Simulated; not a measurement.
Relax this structure to zero stress and force, keeping its symmetry:

```
Mo Pt
1.0
     4.50160    0.00000    0.00000
     0.00000    2.74914    0.00000
     0.00000    0.00000    4.96964
Mo Pt
2 2
Direct
  0.25000 0.00000 0.16307
  0.75000 0.00000 0.83693
  0.25000 0.50000 0.66454
  0.75000 0.50000 0.33546
```

Theory: DFT PBE+D3(BJ), scalar-relativistic, plane waves, PAW.

Plane waves to 420 eV, a k mesh through Γ of 10×16×8 on the computed 4-atom cell and Gaussian smearing (0.10 eV); no spin polarisation.

Q: What does it relax to?

A: The volume falls by 0.44 Å³/atom to 14.93 Å³/atom, and the energy falls by 11.6 meV/atom. Final structure:
```
Mo Pt
1.0
     4.46111    0.00000    0.00000
     0.00000    2.72224    0.00000
     0.00000    0.00000    4.91833
Mo Pt
2 2
Cartesian
  1.1153 0.0000 0.8025
  3.3458 0.0000 4.1159
  1.1153 1.3611 3.2675
  3.3458 1.3611 1.6509
```

Spin–orbit coupling is left out, which can shift energies with elements as heavy as these.

Cost: 1 run of about 1.4 core-minutes, on Intel Xeon 6975P-C (Granite Rapids) (shared hosts).